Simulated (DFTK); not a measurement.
Crystal: PbO (Litharge).

```xyz
4
Lattice="3.9900 0.0000 0.0000 0.0000 3.9900 0.0000 0.0000 0.0000 5.0100" Properties=species:S:1:pos:R:3 pbc="T T T"
Pb    1.9950    0.0000    3.8076
Pb    0.0000    1.9950    1.2024
O     1.9950    1.9950    0.0000
O     0.0000    0.0000    0.0000
```

Base run:

| Quantity | Value |
| --- | --- |
| Program | DFTK 0.8.2 |
| Functional | LDA |
| Potentials or basis | SG15 1.2 (PBE) |
| Cutoff | 1225 eV |
| k mesh | 5 × 5 × 4 |
| Occupations | fermi-dirac, width 0.05 eV |
| Spin | no spin polarisation |

Its results: pressure -3.1 GPa; largest force 0.484 eV/Å.

Task: The run is repeated on the same cell with these changes: functional from LDA to BLYP. What comes out?

Result: Pressure 6.7 GPa; largest force 0.244 eV/Å.

BLYP binds less tightly than LDA, so the same cell stands under more pressure.

Caveats: the potentials were made for another functional, which shifts forces and pressure.

Wall times with 4 atoms in the input: LDA band structure, 3.4 min; BLYP band structure, 3.6 min. They ran on one thread of Intel Xeon 6975P-C (Granite Rapids). The times give a sense of scale, and aren't a controlled comparison. The hosts were shared, so the times are rough.
